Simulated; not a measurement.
## Gap bowing between AlN and BN

Plane-wave DFT, r2SCAN, scalar-relativistic PAW potentials, cutoff 500 eV, no spin-orbit coupling; no spin polarisation. B takes a share x of the Al sites in ordered cells of 12 atoms, both ends in space group P6_3mc (not the usual structure of BN); cell and atoms relaxed, the order of lowest energy found at each x, Kohn–Sham gaps over the whole zone.

```tsv
x	space group	V (Å³/atom)	gap (eV)
0.000	P6_3mc	10.403	4.880
0.167	P31m	?	?
0.500	Cm	7.970	5.560
0.667	Cmc2_1	7.186	5.545
0.833	P31m	6.560	5.729
1.000	P6_3mc	5.896	5.753
```

Problem. Fit the bowing parameter and predict the missing row.

Solution. With E_g(x) = (1 − x)E_A + xE_B − b x(1 − x), the given alloys yield b = -0.97 eV at x = 0.500, -0.37 eV at x = 0.667, -0.87 eV at x = 0.833; least squares gives b = -0.73 eV. At x = 0.167 the line stands at 5.026 eV and the fit at 5.127 eV; the run gave 5.218 eV. The miss is 91 meV: this row alone gives b = -1.39 eV, so one b doesn't serve. Each small cell has its own order, and the band or valley that sets the gap can change along the series. Gaps above the line (negative b) as a rule mean that the lowest valley changes along the series, and each valley then needs a fit of its own. A linear mix of volumes gives 9.652 Å³/atom against 9.566 (-0.9 %). Mixing costs up to 0.42 eV per mixed site in these cells, above the k_BT ln 2 of random mixing (0.08 eV at 1300 K), so such alloys tend to separate in equilibrium.

Cost: about 11 core-minutes for the runs cited, on Oxide Virtual Turin-like Processor (Zen 5) (shared hosts).